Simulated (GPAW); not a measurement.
NbC (Niobocarbide):

```xyz
2
Lattice="0.0000 2.2346 2.2346 2.2346 0.0000 2.2346 2.2346 2.2346 0.0000" Properties=species:S:1:pos:R:3 pbc="T T T"
Nb    0.0000    0.0000    0.0000
C     2.2346    2.2346    2.2346
```

| Item | Value |
| --- | --- |
| Program | GPAW 26.7.0 |
| Task | relaxation of cell and atoms |
| Functional | PBE |
| Dispersion | D3(BJ) |
| Potentials or basis | GPAW PAW data sets (gpaw-data 1.2.1) |
| Cutoff | 800 eV |
| Basis | pw |
| k mesh | 10 × 10 × 10 |
| Occupations | fermi-dirac, width 0.05 eV |
| Spin | no spin polarisation |

At the start: pressure -5.7 GPa; volume 11.16 Å³/atom.

Problem. How do energy, volume and symmetry change on relaxing?

Solution. Over 3 steps the energy falls by 3.4 meV/atom and the volume is 10.95 Å³/atom (-1.9 %); space group Fm-3m (No. 225, to 0.05 Å).

Step by step:
```
step  energy change (eV)  largest force (eV/Å)  pressure (GPa)  volume (Å³)
   1              0.0000                0.0000           -5.68        22.32
   2             -0.0050                0.0000           -3.14        22.13
   3             -0.0069                0.0000            0.07        21.90
```

Final structure:
```
Nb C
1.0
     0.00000    2.22063    2.22063
     2.22063    0.00000    2.22063
     2.22063    2.22063    0.00000
Nb C
1 1
Cartesian
  0.0000 0.0000 0.0000
  2.2206 2.2206 2.2206
```

Caveat: the real-space grid changes only in steps as the cell moves; pairwise dispersion overbinds metals, which lowers pressure and volume.

The PBE+D3(BJ) cell relaxation behind this (2 atoms in its input) took 62 s (wall time) on one thread of Arm Neoverse V1. The host was shared with other jobs, which can slow a run.
